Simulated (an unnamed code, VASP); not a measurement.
This is a calculation of LiHF2 for VASP 6.6.1.

Contents of run.py:

```python
from ase.calculators.vasp import Vasp
from ase.dft.bandgap import bandgap
from ase.io import read

atoms = read('POSCAR')
calc = Vasp(
    directory='calc',
    xc='pbe',
    pp='PBE',
    setups='recommended',
    pp_version='54',
    prec='Accurate',
    encut=520,
    ediff=1e-06,
    ismear=0,
    sigma=0.05,
    lreal=False,
    lasph=True,
    nelm=100,
    algo='Normal',
    isif=2,
    lwave=False,
    lcharg=True,
    lelf=True,
    lvhar=True,
    kpts=[11, 11, 11],
    gamma=True,
)
atoms.calc = calc

print('energy (eV):', atoms.get_potential_energy())
print('free energy (eV):', atoms.get_potential_energy(force_consistent=True))
print('forces (eV/A):')
print(atoms.get_forces())
print('stress (eV/A^3, Voigt):', atoms.get_stress())
print('Fermi level (eV):', calc.get_fermi_level())
gap, top, bottom = bandgap(calc)
print('band gap (eV):', gap, 'from (spin, k, band)', top, 'to', bottom)
```

POSCAR

```
LiHF2
1.0
    1.4669835874      0.8469633691      4.3666887241
   -1.4669835874      0.8469633691      4.3666887241
    0.0000000000     -1.6939267382      4.3666887241
F Li H
2 1 1
Direct
    0.5866981200      0.5866981200      0.5866981200
    0.4133018800      0.4133018800      0.4133018800
    0.0000000000      0.0000000000      0.0000000000
    0.5000000000      0.5000000000      0.5000000000
```

Potentials or basis: VASP PAW PBE potentials, release 54 (F, Li_sv, H).

Launch:

```bash
$ python run.py
```

Task: Set up the same calculation for the unnamed code. Potentials there: unnamed-code PAW.

Result: As run (the cutoff follows the program's own potentials):

Contents of input.yaml:

```yaml
crystal:
  lattice:
    - [1.4669835874, 0.8469633691, 4.3666887241]
    - [-1.4669835874, 0.8469633691, 4.3666887241]
    - [0.0, -1.6939267382, 4.3666887241]
  atoms:
    - { symbol: F, position: [0.58669812, 0.58669812, 0.58669812] }
    - { symbol: F, position: [0.41330188, 0.41330188, 0.41330188] }
    - { symbol: Li, position: [0.0, 0.0, 0.0] }
    - { symbol: H, position: [0.5, 0.5, 0.5] }
hamiltonian:
  xc: pbe
  pseudopotentials: { kind: paw }
kpoints:
  mp_grid: { grid: [11, 11, 11] }
scf:
  occupations: { method: gaussian, width: 0.05 }
output:
  forces: true
  stress: true
  eigenvalues: true
```

Potentials or basis: unnamed-code PAW.

Command:

```console
$ dft run input.yaml --threads 2 --pin off --max-ram 5632MiB --backend cpu --events-out ev --progress --plain --runs-dir out
```

Both were run:

|  | VASP | unnamed code | unnamed code less VASP |
| --- | --- | --- | --- |
| gap on the k mesh at the Fermi level (eV) | 8.44 | 8.46 | +0.023 |
| least direct gap on the mesh (eV) | 8.64 | 8.66 | +0.023 |
| rms of the force components (eV/Å) | 0.048 | 0.022 | -0.0264 |

Atom by atom the forces differ by 0.026 eV/Å (rms over components).

Caveats: an odd mesh through Γ misses points on the zone boundary, where band edges often lie (VASP); odd divisions of the mesh miss points on the zone boundary, where band edges often lie, so the gap on the mesh can be too wide (unnamed code). A hybrid or GW would open this gap; PBE tends to underestimate it.

Time and hardware:

|  | VASP | unnamed code |
| --- | --- | --- |
| wall time | not given | 1.5 s |
| run on | 1 core | 2 threads |
| processor | Intel Xeon 6975P-C (Granite Rapids) | Arm Neoverse V2 |
| launch command | `python run.py` | `dft run input.yaml --threads 2 --pin off --max-ram 5632MiB --backend cpu --events-out ev --progress --plain --runs-dir out` |

Each time is that of a single run on a host shared with other jobs, which can slow it. A run may also have computed things that aren't shown. The unnamed code was a development build.
